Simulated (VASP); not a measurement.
The system is SnS2 (Berndtite-2T).

```
Sn S
1.0
     3.63900    0.00000    0.00000
    -1.81950    3.15147    0.00000
     0.00000    0.00000    5.86800
Sn S
1 2
Cartesian
  0.0000 0.0000 0.0000
  1.8195 1.0505 4.4010
  0.0000 2.1010 1.4670
```

- Program: VASP 6.6.1
- Task: relaxation of cell and atoms
- Functional: optB86b-vdW
- Potentials or basis: VASP PAW PBE potentials, release 64 (Sn_d, S)
- Cutoff: 600 eV
- k mesh: 8 × 8 × 5
- Occupations: fermi-dirac, width 0.05 eV
- Spin: no spin polarisation

At the start: pressure 2.8 GPa; volume 22.43 Å³/atom.

Where does the relaxation end?

Over 8 steps the energy falls by 6.5 meV/atom and the volume is 23.11 Å³/atom (+3.0 %); space group P-3m1 (No. 164, to 0.05 Å).

Step by step:
| step | energy change (eV) | largest force (eV/Å) | pressure (GPa) | volume (Å³) |
| --- | --- | --- | --- | --- |
| 1 | 0.0000 | 0.3333 | 2.77 | 67.30 |
| 2 | -0.0034 | 0.3182 | -2.21 | 71.14 |
| 3 | -0.0192 | 0.0228 | 0.01 | 69.26 |
| 4 | -0.0192 | 0.0161 | 0.06 | 69.22 |
| 5 | -0.0194 | 0.0019 | 0.04 | 69.26 |
| 6 | -0.0195 | 0.0154 | 0.03 | 69.29 |
| 7 | -0.0195 | 0.0146 | 0.03 | 69.28 |
| 8 | -0.0195 | 0.0032 | -0.05 | 69.33 |

Final structure:
```
Sn S
1.0
     3.68238    0.00000    0.00000
    -1.84119    3.18903    0.00000
     0.00000    0.00000    5.90382
Sn S
1 2
Direct
  0.00000 0.00000 0.00000
  0.66667 0.33333 0.74872
  0.33333 0.66667 0.25128
```

Caveat: the PAW data sets were made with another functional, which shifts forces and pressure a little.

Time and hardware: the optB86b-vdW cell relaxation behind this (3 atoms in its input) took 10 min on one MPI rank of Intel Xeon Platinum 8259CL (Skylake/Cascade Lake). Launch command: `mpirun -np 1 vasp_std > vasp.out`. The host was shared, so the time is rough.
